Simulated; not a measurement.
## AgI: what changed settings do

All trials start from this input:

```yaml
crystal:
  lattice:
    - [0.0, 3.0845, 3.0845]
    - [3.0845, 0.0, 3.0845]
    - [3.0845, 3.0845, 0.0]
  atoms:
    - { symbol: Ag, position: [0.0, 0.0, 0.0] }
    - { symbol: I, position: [0.5, 0.5, 0.5] }
basis:
  ecutwfc: 420
kpoints:
  mp_grid: { grid: [4, 4, 4] }
hamiltonian:
  xc: pbe
scf:
  occupations: { method: gaussian, width: 0.1 }
output:
  forces: true
  stress: true
  eigenvalues: true
```

Command:

```bash
dft run input.yaml --threads 1 --pin off --max-ram 1331MiB --backend cpu --events-out ev --progress --plain --runs-dir out
```

The run converges in 6 SCF iterations on 8 irreducible k-points: pressure 0.17 GPa, gap on the sampled k-points 0.72 eV.

Settings here are deliberately varied, not converged. Each trial's input is given as a difference from the reference's; energies are extrapolated to zero smearing where there is one, and pressure is positive in compression.

Trial 1:

```diff
 scf:
-  occupations: { method: gaussian, width: 0.1 }
+  occupations: { method: methfessel_paxton, width: 0.14 }
+  mixing: { ndim: 4 }
+  initial_density: { chi_scale: 0, normalization: atom }
+  max_iter: 83
```

The run converges in 7 SCF iterations on 8 irreducible k-points: energy 0.01 meV per atom below the reference, pressure 0.17 GPa, gap on the sampled k-points 0.72 eV.

Trial 2:

```diff
 kpoints:
-  mp_grid: { grid: [4, 4, 4] }
+  mp_grid: { grid: [2, 1, 4] }
 scf:
-  occupations: { method: gaussian, width: 0.1 }
+  occupations: { method: methfessel_paxton }
+  mixing: { algorithm: broyden, beta: 0.18, ndim: 3, q_tf: 0.68 }
+  initial_density: { chi_scale: 0, normalization: atom }
+  max_iter: 300
 output:
+  optics: { e_range: [0, 10], sigma: 0.2 }
```

The run converges in 16 SCF iterations on 6 irreducible k-points: energy 687 meV per atom above the reference, pressure 6.14 GPa, gap on the sampled k-points 0.50 eV. It warns that the mesh lowers the symmetry.

Trial 3:

```diff
 basis:
+  ecutrho_ratio: 2
 scf:
-  occupations: { method: gaussian, width: 0.1 }
+  occupations: { method: fermi_dirac, width: "1000 K" }
+  max_iter: 30
+  convergence: { dr2_threshold: "1e-8 eV" }
```

The run converges in 6 SCF iterations on 8 irreducible k-points: energy 0.44 meV per atom below the reference, pressure 0.16 GPa. It warns that the density cutoff lies under the recommended one; that the SCF threshold is loose for the stress.

Trial 4:

```diff
 hamiltonian:
+  dispersion: none
 scf:
-  occupations: { method: gaussian, width: 0.1 }
+  occupations: { method: fermi_dirac }
+  lower_state_search: "on"
+  max_iter: 78
 output:
+  populations: true
```

The program refuses the input:

```text
Error: YAML parse error: error: line 18 column 3: unknown variant `on`, expected one of off, light, standard, full
```

Next try, with these keys changed back:

```diff
 scf:
-  lower_state_search: "on"
```

The run converges in 6 SCF iterations on 8 irreducible k-points: pressure 0.14 GPa.

Trial 5:

```diff
 crystal:
+  symmetry: { tolerance: 0.01 }
 basis:
-  ecutwfc: 420
+  ecutwfc: "10 Ha"
 hamiltonian:
-  xc: pbe
+  xc: PBE96
+  dispersion: d4
 scf:
+  max_iter: 78
```

The program refuses the input:

```text
Error: YAML parse error: error: line 15 column 7: hamiltonian.xc: unknown variant `PBE96`, expected one of `lda`, `lda-pw`, `pw92`, `pbe`, `pbesol`, `rpbe`, `revpbe`, `blyp`, `pbe0`, `revpbe0`, `b3lyp`, `b3lyp5`, `hse06`, `wpbeh`, `hiss`, `lc_wpbe`, `cam_b3lyp`, `hf`, `r2scan` …
```

Next try, with these keys changed back:

```diff
 hamiltonian:
-  xc: PBE96
+  xc: pbe
```

The run converges in 7 SCF iterations on 8 irreducible k-points: pressure -2.08 GPa, gap on the sampled k-points 0.76 eV. It warns that the cutoff lies under the recommended one, 420 eV for these potentials.

Trial 6:

```diff
 kpoints:
-  mp_grid: { grid: [4, 4, 4] }
+  mp_grid: { grid: [2, 2, 2] }
 scf:
+  n_extra_bands: 2
```

The run converges in 7 SCF iterations on 3 irreducible k-points: energy 567 meV per atom above the reference, pressure 6.28 GPa, gap on the sampled k-points 0.51 eV.

Wall times with 2 atoms in the input, where recorded: PBE+D4 single point, 1.8 s; PBE single point (6 runs), 1.6 to 18 s each. They ran on one thread (processor not recorded). This isn't a like-for-like benchmark. The program was a development build.
